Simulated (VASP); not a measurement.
Here is a VASP 6.6.1 calculation.

INCAR

```
  PREC = Accurate
  ENCUT = 520
  EDIFF = 1E-6
  ISMEAR = -1
  SIGMA = 0.1
  LREAL = False
  LASPH = True
  NELM = 150
  ALGO = Normal
  ISIF = 2
  LWAVE = False
  LCHARG = False
  ISPIN = 2
  MAGMOM = 1.8 1.8 0 0 0 0 0 0
  LORBIT = 11
  LMAXMIX = 4
  GGA = PE
  NBANDS = 57
```

KPOINTS

```
regular mesh
0
Gamma
  5 5 5
```

POSCAR

```
MnPt3
1.0
    0.0000000000      3.9000000000      3.9000000000
    3.9000000000      0.0000000000      3.9000000000
    3.9000000000      3.9000000000      0.0000000000
Mn Pt
2 6
Direct
    0.0000000000      0.0000000000      0.0000000000
    0.5000000000      0.5000000000      0.5000000000
    0.0000000000      0.5000000000      0.5000000000
    0.5000000000      0.0000000000      0.0000000000
    0.0000000000      0.5000000000      0.0000000000
    0.5000000000      0.0000000000      0.5000000000
    0.0000000000      0.0000000000      0.5000000000
    0.5000000000      0.5000000000      0.0000000000
```

Potentials or basis: VASP PAW PBE potentials, release 64 (Mn_pv, Pt).

Command:

```sh
$ cat potpaw_PBE.64/Mn_pv/POTCAR potpaw_PBE.64/Pt/POTCAR > POTCAR
$ mpirun -np 1 vasp_std > vasp.out
```

Problem. Predict the band gap on the k mesh.

Solution. None (metal or under the smearing width).

Problem. Predict the site moments.

Solution. Mn +3.73; Pt +0.10 μB.

Spin-orbit coupling is left out, which matters for the levels of Pt.

Run time: the PBE single point behind this (8 atoms in its input) needed 97 s of wall time on one MPI rank of Intel Xeon 6975P-C (Granite Rapids). The host was shared, so the time is rough.
